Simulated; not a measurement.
## MoSe2: strain energy, fitted

MoSe2, P6_3/mmc, a = 3.277 Å, c = 12.738 Å. The program: PBE+D3(BJ), PAW, 420 eV, Γ-centred 9×9×2 mesh on 6 atoms, Gaussian smearing 0.02 eV; no spin polarisation. Series: biaxial strain in the a-b plane, c and atoms relaxed; x is the strain in per cent. y is the free energy over the unstrained cell, V0 = 19.745 Å³/atom.

```
x (%) y (meV/atom)
 -4.5         60.66
 -3.0         26.07
 -1.5          6.31
  0.0          0.00
  1.5          5.95
  3.0         23.09
  4.5             ?
```

Task: Fit y = c2 x² + c3 x³ to the other rows, turn c2 into a modulus, and predict the missing energy.

Result: Least squares on the rows shown. y = 2.7351 x² − 0.057462 x³. In eV per unit strain² c2 is 27.35; M is the biaxial modulus (E = M V0 ε²): 27.35 × 160.2 / (19.745) = 222 GPa. At x = 4.5 the fit asked for gives 50.15 meV/atom. The run gave 50.47 meV/atom, so the fit is 0.32 meV/atom too low, 0.53 % of the span of the series, against an rms of 0.05 meV/atom on the fitted rows. The row lies outside the fitted range. With a term in x⁴ added, a fit to the same known rows predicts 50.60 meV/atom, a smaller miss on the other side.

Timing: 14 of the runs behind this (inputs of 6 atoms) needed 12 to 57 s of wall time each (median 35 s), on one thread of Intel Xeon Platinum 8259CL (Skylake/Cascade Lake), where recorded. Some hosts were shared, so the times are rough. The program was a development build.
